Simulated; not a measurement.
Crystal: V.

```xyz
1
Lattice="-0.0756 2.0481 1.8549 1.9021 0.0263 1.7529 1.8824 1.9264 0.0461" Properties=species:S:1:pos:R:3 pbc="T T T"
V     0.0000    0.0000    0.0000
```

This isn't the form of V at room conditions, which is bcc.

The cell isn't the ideal one: cell sheared at random, sigma 0.06, atoms nudged by 0.01 Å.

Base run:

| Item | Value |
| --- | --- |
| Program | unnamed code |
| Functional | PBE |
| Potentials or basis | built-in PAW |
| Cutoff | 420 eV (not typed: the program's choice for these potentials) |
| k mesh | 10 × 10 × 10 |
| Occupations | fermi-dirac, width 0.05 eV |
| Spin | collinear spin, ferromagnetic start |
| Starting moments | [4.0] μB |
| Fixed moment | 4 μB |

Its results: pressure 70.0 GPa; site moments V +3.05 μB.

The run is repeated on the same cell with these changes: fixed moment from 4 μB to 2 μB; moments at the start from [4.0] to [2.0]. What comes out?

Pressure 20.4 GPa; site moments V +1.58 μB.

Caveats: the total moment is fixed, so each spin has its own Fermi level; the thresholds are loose for stress; the pressure on the cell as given is tens of GPa (some runs).

Of two timed runs behind this (PBE single point), the shorter took 7.3 s of wall time and the longer 10 s, on 2 threads of Arm Neoverse V1. Launch command: `dft run input.yaml --threads 2 --pin off --max-ram 5632MiB --backend cpu --events-out ev --progress --plain --runs-dir out`. The hosts were shared with other jobs. The program was a development build.
